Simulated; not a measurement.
The system is CaF2 (Fluorite).

```
CELL_PARAMETERS angstrom
0.00000 2.73100 2.73100
2.73100 0.00000 2.73100
2.73100 2.73100 0.00000
ATOMIC_POSITIONS crystal
Ca 0.00000 0.00000 0.00000
F 0.75000 0.75000 0.75000
F 0.25000 0.25000 0.25000
```

Base run:

```yaml
Program: an electronic-structure code
Functional: PBEsol
Potentials_or_basis: all-electron LAPW, scalar-relativistic
Cutoff: 240 eV (chosen from the basis error)
Basis_error_allowed: 0.002 eV/atom
k_mesh: 8 × 8 × 8
Occupations: fermi-dirac, width 0.05 eV
Spin: no spin polarisation
```

Its results: band gap on the k mesh 7.11 eV, indirect (least direct gap 7.36 eV); pressure -1.9 GPa.

Problem. After a change of settings the same cell gave: band gap on the k mesh 6.91 eV, indirect (least direct gap 7.17 eV); pressure -6.4 GPa. Which change was it?
A. functional from PBEsol to r2SCAN
B. functional from PBEsol to PBE
C. functional from PBEsol to LDA

Solution. C.

LDA binds more tightly than PBEsol, so the same cell stands under less pressure.

Wall times with 3 atoms in the input: LDA band structure, 5.9 s; PBEsol band structure, 5.9 s; PBE band structure, 6.1 s; r2SCAN band structure, 6.7 s. They ran on 2 threads of Arm Neoverse V2. This isn't a like-for-like benchmark. The hosts were shared, and the program was a development build.
